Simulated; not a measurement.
A crystal relaxed with r2SCAN+rVV10 has space group R3m:H (No. 160) and a = 5.058 Å, c = 7.962 Å.

| atom | site | x | y | z |
| --- | --- | --- | --- | --- |
| Ag | 3a | 0.3333 | 0.6667 | 0.6741 |
| N | 3a | 0.3333 | 0.6667 | 0.0913 |
| Xx | 9b | 0.4765 | 0.5235 | 0.0888 |

The r2SCAN gap is indirect, 1.99 eV (L to T), below the direct gap of 2.71 eV at T. The HSE06 gap is indirect, 3.39 eV (L to T), below the direct gap of 4.09 eV at T. PBE gives an indirect gap of 1.55 eV, from L to T; the least direct gap is 2.25 eV at T–H₂ (0.20 of the way from T). Meshes: r2SCAN 6×6×6, HSE06 4×4×4, PBE 6×6×6. r2SCAN's ε∞ is 3.8 along x and y, 2.6 along z.

**Question.** Which element is Xx?
A. Se
B. S
C. O
D. Te

**Answer.** C. Xx is O: a 5-atom cell of AgNO3 started from a crystallographic database. Ag is surrounded by 9 O at 2.61–2.62 Å; N is surrounded by 3 O at 1.25 Å; O is surrounded by 1 N at 1.25 Å and 3 Ag at 2.61–2.62 Å.

No spin polarisation and no zero-point or thermal motion.

Spin-orbit coupling is left out.

The meshes of the hybrids are coarse, so their gaps aren't converged to the digits shown.

Run times: 6 of the runs behind this (inputs of 5 atoms) took 3.4 s to 1.8 min of wall time each (median 19 s), on 2 threads (processor not recorded). Among them: PBE band structure, 5.6 s; r2SCAN single point, 6.7 s; r2SCAN+rVV10 relaxation, 91 s. Each time covers all that its run computed. The program was a development build.
